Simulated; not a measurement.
Runs of the program on SiRu. The structure is cubic, space group Pm-3m (No. 221). Conventional cell: a = 2.916 Å, b = 2.916 Å, c = 2.916 Å, α = 90.00°, β = 90.00°, γ = 90.00°. Ru (site symmetry m-3m) has 8 Si at 2.53 Å as nearest neighbours. Si (site symmetry m-3m) is surrounded by 8 Ru at 2.53 Å. The cell comes from a database or a generator and needn't be the stable form of this composition.

```csv
level,U,gap on the mesh (eV),pressure (GPa)
PBEsol+U,Ru d U = 6 eV,none,-6.3
PBEsol+U,Ru d U = 8 eV,none,-7.6
PBEsol,-,none,(b)
PBEsol+U,Ru d U = 2 eV,none,(a)
PBEsol+U,Ru d U = 4 eV,none,-4.8
```

Alike in all rows: task density of states; potentials or basis all-electron LAPW, scalar-relativistic; no spin polarisation; cell as given; k mesh 9 × 9 × 9; cutoff (eV) 250; smearing fermi-dirac 0.05 eV; basis error allowed 0.001 eV/atom.

Problem. Fill in the values left out.

Solution. (a) -3.2; (b) -1.4.

Caveats: U is the effective U less J, on atomic orbitals that reach past the spheres (some runs); U without spin polarisation on a metal has little footing (some runs); the U is typed as a test and isn't derived for this compound (some runs).

A k mesh can miss the band edges, and the runs leave out spin-orbit coupling on Ru.

A gap of «none» marks a metal or a gap under the smearing width.

Timing: 5 timed runs behind this (inputs of 2 atoms) took 7.1 to 9.8 s of wall time each (median 9.5 s), on one thread of Arm Neoverse V1. Launch command: `dft run input.yaml --threads 1 --pin off --max-ram 3072MiB --backend cpu --events-out ev --progress --plain --runs-dir out`. The hosts were shared, and the program was a development build.
